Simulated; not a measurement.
CuO (Tenorite):

```
Cu O
1.0
     2.34185   -1.71130    0.00000
     2.34185    1.71130    0.00000
    -0.85003    0.00000    5.05787
Cu O
2 2
Direct
  0.50000 0.00000 0.50000
  0.00000 0.50000 0.00000
  0.41840 0.58160 0.75000
  0.58160 0.41840 0.25000
```

Base run:

| Item | Value |
| --- | --- |
| Program | unnamed code |
| Functional | LDA |
| Potentials or basis | all-electron LAPW, scalar-relativistic |
| Cutoff | 406 eV (chosen from the basis error) |
| Basis error allowed | 0.002 eV/atom |
| k mesh | 10 × 10 × 5 |
| Occupations | fermi-dirac, width 0.05 eV |
| Spin | no spin polarisation |

Its results: pressure -9.5 GPa; largest force 0.464 eV/Å.

Problem. After a change of settings the same cell gave: pressure -2.7 GPa; largest force 0.358 eV/Å. Which change was it?
A. functional from LDA to r2SCAN
B. functional from LDA to PBEsol
C. functional from LDA to PBE

Solution. B.

PBEsol binds less tightly than LDA, so the same cell stands under more pressure.

Caveats: the run has no spin polarisation.

Wall times with 4 atoms in the input: PBE band structure, 39 s; LDA band structure, 39 s; PBEsol band structure, 39 s; r2SCAN band structure, 46 s. They ran on 2 threads of AMD EPYC 7R13 (Zen 3). Each time covers all that its run computed. The hosts were shared, so the times are rough. The program was a development build.
